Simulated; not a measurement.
Input and command of a calculation (plane waves; scalar-relativistic PAW potentials unless the input names others):

```yaml
crystal:
  lattice:
    - [3.0140412, 0.0, 0.0]
    - [0.0, 3.0140412, 0.0]
    - [0.0, 0.0, 3.0140412]
  atoms:
    - { symbol: Ba, position: [0.5, 0.5, 0.5] }
    - { symbol: Pb, position: [0.0, 0.0, 0.0] }
    - { symbol: O, position: [0.0, 0.5, 0.0] }
    - { symbol: O, position: [0.0, 0.0, 0.5] }
    - { symbol: O, position: [0.5, 0.0, 0.0] }
basis:
  ecutwfc: 420
kpoints:
  mp_grid: { grid: [8, 8, 8] }
hamiltonian:
  xc: pbe
scf:
  occupations: { method: gaussian, width: 0.1 }
  max_iter: 60
output:
  forces: true
  eigenvalues: true
  stress: true
```

```bash
dft run input.yaml --threads 1 --pin off --max-ram 2560MiB --backend cpu --events-out ev --progress --plain --runs-dir out
```

Abridged log:
```
Basis set: ecut = 420 eV, 515 PW (Γ), exchange–correlation on 48×48×48 points (8 copies of the dense FFT grid, shifted against one another)
Bands: 26, of which v1, the nominal top of the filled ones, is band 21 counted from 1 (20 counted from 0)
Symmetry: 48 space group operations
k-points: 35 of 512
SCF iter   1: F=—  HF=-19471.025131 eV  |F-HF|=—  |Δ(HF+E_count)|=         —  Δρ=1.05e-1  dr2=2.90e0  ethr=1.77e-3  ⟨swp⟩=18.6  Hψ=10051  notcnv=0
SCF iter   2: F=—  HF=-19470.139865 eV  |F-HF|=—  |Δ(HF+E_count)|=   8.85e-1  Δρ=6.79e-2  dr2=8.32e-1  ethr=1.77e-3  ⟨swp⟩=6.8  Hψ=3661  notcnv=0  defer=35
SCF iter   3: F=—  HF=-19469.972906 eV  |F-HF|=—  |Δ(HF+E_count)|=   1.67e-1  Δρ=2.61e-2  dr2=1.75e-1  ethr=1.77e-3  ⟨swp⟩=5.2  Hψ=2841  notcnv=0  defer=36
SCF iter   4: F=—  HF=-19469.947271 eV  |F-HF|=—  |Δ(HF+E_count)|=   2.56e-2  Δρ=1.26e-2  dr2=3.54e-2  ethr=4.18e-4  ⟨swp⟩=4.4  Hψ=2718  notcnv=0  defer=36
SCF iter   5: F=—  HF=-19469.942516 eV  |F-HF|=—  |Δ(HF+E_count)|=   4.75e-3  Δρ=3.59e-3  dr2=2.15e-3  ethr=8.42e-5  ⟨swp⟩=4.1  Hψ=2512  notcnv=0  defer=36
SCF iter   6: F=—  HF=-19469.942771 eV  |F-HF|=—  |Δ(HF+E_count)|=   2.55e-4  Δρ=4.18e-4  dr2=1.92e-5  ethr=5.11e-6  ⟨swp⟩=4.4  Hψ=2620  notcnv=0  defer=34
SCF iter   7: F=—  HF=-19469.942569 eV  |F-HF|=—  |Δ(HF+E_count)|=   2.02e-4  Δρ=2.17e-4  dr2=9.59e-6  ethr=4.58e-8  ⟨swp⟩=5.3  Hψ=3236  notcnv=0  defer=34
SCF iter   8: F=—  HF=-19469.942567 eV  |F-HF|=—  |Δ(HF+E_count)|=   1.71e-6  Δρ=5.95e-5  dr2=6.60e-7  ethr=2.28e-8  ⟨swp⟩=4.9  Hψ=2270  notcnv=0  defer=34
SCF iter   9: F=-19469.942567 eV  HF=-19469.942567 eV  |F-HF|=5.20e-9  |Δ(HF+E_count)|=   1.17e-7  Δρ=4.13e-6  dr2=6.22e-9  ethr=2.38e-10  ⟨swp⟩=21.5  Hψ=9564  notcnv=0
SCF 1 converged in 9 iterations: F = -19469.942567 eV  dr2 = 6.22e-9
SCF converged after 9 iterations
Free energy (F): -19469.942567 eV
Harris-Foulkes:  -19469.942567 eV  (|F-HF|=5.20e-9)
Internal energy: -19469.932913 eV  (E = F + TS)
E sigma→0 (E₀):  -19469.937740 eV
Entropy (-TS):   -0.009654 eV (-1.931 meV/atom)
Fermi energy:    42.597855 eV
--- Forces (eV/Å), atoms counted from 1 ---
  atom   1  Ba     0.00000000     0.00000000     0.00000000
  atom   2  Pb     0.00000000     0.00000000     0.00000000
  atom   3  O      0.00000000     0.00000000     0.00000000
  atom   4  O      0.00000000     0.00000000     0.00000000
  atom   5  O      0.00000000     0.00000000     0.00000000
--- Stress (GPa, compression-positive) ---
     1334.625701       0.000000       0.000000
        0.000000    1334.625701       0.000000
        0.000000       0.000000    1334.625701
  P = ⅓ Tr σ = 1334.6257 GPa (13346.257 kbar)
```

Problem. The run was meant for a cell not far from equilibrium. What should be changed?

Solution. The fault is a lattice far too small (lattice vectors times 0.700). Setting it back cures it. The run converged all the same, with an energy at zero smearing 17.8 eV/atom above the reference's, pressure 1334.63 GPa, largest force 0.000 eV/Å, no gap on the mesh, so convergence alone doesn't show that an input is right. A reference run of the cell with lattice vectors 4.3058 0.0000 0.0000; 0.0000 4.3058 0.0000; 0.0000 0.0000 4.3058 Å and the atoms in their places converged with pressure 3.12 GPa, largest force 0.000 eV/Å, no gap on the mesh.

It took 2.6 s on 1 thread of AMD EPYC 7B13 (Zen 3), with other jobs on the host, peak memory 0.38 GiB.